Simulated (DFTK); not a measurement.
The system is SiRu.

```
Ru Si
1.0
     2.91612    0.00000    0.00000
     0.00000    2.91612    0.00000
     0.00000    0.00000    2.91612
Ru Si
1 1
Direct
  0.00000 0.00000 0.00000
  0.50000 0.50000 0.50000
```

The cell comes from a database or a generator and needn't be the stable form of this composition.

Base run:

```yaml
Program: DFTK 0.8.2
Functional: TASK
Potentials_or_basis: SG15 1.2 (PBE)
Cutoff: 1225 eV
k_mesh: 9 × 9 × 9
Occupations: fermi-dirac, width 0.05 eV
Spin: no spin polarisation
```

Its results: band gap on the k mesh none (metal or under the smearing width); pressure 1.8 GPa.

Problem. After a change of settings the same cell gave: band gap on the k mesh none (metal or under the smearing width); pressure 3.3 GPa. Which change was it?
A. functional from TASK to PBEsol; potentials or basis from SG15 1.2 (PBE) to dojo.nc.sr.pbesol.v0_4_1.standard.upf (PBEsol); cutoff from 1225 eV to 1143 eV
B. functional from TASK to r2SCAN
C. functional from TASK to TPSS
D. functional from TASK to SCAN

Solution. C.

Caveats: the potentials were made for another functional, which shifts forces and pressure; the program warned that the kinetic-energy density falls under its von Weizsäcker bound, which can give unphysical results (some runs).

Runs at the PBE level aren't shown here.

Time and hardware: 7 timed runs behind this (inputs of 2 atoms) took 71 s to 7 min of wall time each (median 2.5 min), on one thread of Intel Xeon 6975P-C (Granite Rapids) or Intel Xeon Platinum 8259CL (Skylake/Cascade Lake). For example: PBEsol band structure, 72 s; TPSS band structure, 7 min. Launch command: `julia --threads=1 run.jl`. Each time covers all that its run computed. The hosts were shared, so the times are rough.
